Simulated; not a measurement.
Computed with an electronic-structure code, not measured. Plane-wave DFT: an element X is put into a periodic supercell of the crystal below and the atoms relax. X is one of the candidates, and is told by the neutral defect's formation energy over the elements (uncorrected), its moments where the run had spin, and its relaxed neighbours, eight at most.

```
cell
1.0
    -2.5131    2.5131    3.6859
     2.5131   -2.5131    3.6859
     2.5131    2.5131   -3.6859
Si O
2 4
Direct
  0.0000 0.0000 0.0000
  0.7500 0.2500 0.5000
  0.3750 0.2175 0.3425
  0.9675 0.6250 0.8425
  0.7825 0.1250 0.1575
  0.8750 0.0325 0.6575
```

host atoms in supercell: 24
functional: PBE
wave cutoff: 420 eV
k mesh: 2, 2, 2
k shift: 0.5, 0.5, 0.5 mesh steps
gaussian smearing: 0.02 eV
start displacement: 0 angstrom
electrons started on: no chosen atoms
candidate elements: H, F, Na, Mn, Sr, Pb
found formation energy: 7.402 eV
found largest move from host sites: 0.597 angstrom

| supercell vector | supercell times a (host cell vectors) | supercell times b (host cell vectors) | supercell times c (host cell vectors) |
| --- | --- | --- | --- |
| A | -1 | 1 | 0 |
| B | -1 | -1 | -2 |
| C | -1 | -1 | 0 |

```csv
change element,change kind,change place a (host cell vectors),change place b (host cell vectors),change place c (host cell vectors)
X,on Si,-1,0,-1
```

```csv
found neighbour element,found neighbour distance (angstrom)
O,2.057
O,2.057
O,2.057
O,2.057
```

Task: Which element is X?

Result: Pb.

Caveats: the atoms kept the symmetry of the start, so a distorted state could lie lower; the supercell is small.

Time and hardware: 4 timed runs behind this (inputs of 6 to 24 atoms) took 0.98 to 6.5 s of wall time each, on 8 threads of Intel Xeon 6975P-C (Granite Rapids). Of these: PBE single point (24 atoms), 0.98 s; PBE cell relaxation (6 atoms), 5.1 s; PBE relaxation (24 atoms), 6.5 s. The times give a sense of scale, and aren't a controlled comparison. The machines were shared, and the program was a development build.
